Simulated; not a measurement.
## YC2: balancing the decomposition

All numbers below come from an electronic-structure code, DFT PBE, scalar-relativistic, plane waves, PAW. All cells share a 420 eV cutoff and Γ-centred k meshes spaced about 0.3 Å⁻¹ or finer (0.25 for metals, 2π included). No spin polarisation.

Formation energies are uncorrected and refer to the elements' standard structures at the same level.

All energies are static (0 K, no zero-point motion). The reference form of C is held partly by dispersion forces, which this level lacks.

A trial structure of YC2 (reached from: YC2 type (I4/mmm) distorted into a subgroup, changed on relaxing; relaxed: space group I4/mmm (No. 139), a = 3.677 Å, c = 6.194 Å) has a formation energy of -0.212 eV/atom. It holds C–C pairs (shortest 1.30 Å). At its composition the lowest mixture among the elements and 5 reference phases computed alike (others may be missing) consists of these:

```csv
phase,source,ΔE_f (eV/atom)
C (solid),element,0.000
Y4C7 (P2_1/c),Materials Project,-0.300
```

Problem. Write the balanced decomposition and find its energy per atom, per formula unit and per mole of formula units.

Solution. Balancing Y and C gives 4 YC2 → C + Y4C7. The left side holds 12 atoms, and the products take 1/12 (C) and 11/12 (Y4C7) of them. The mixture therefore lies at 1/12 × (0.000) + 11/12 × (-0.300) = -0.275 eV/atom. The reaction energy is -0.275 − (-0.212) = -0.063 eV/atom. Times 3 atoms that is -0.189 eV per YC2, and times 96.485 it is -18 kJ per mole of YC2. Decomposition is downhill, so the trial structure is unstable against this mixture.
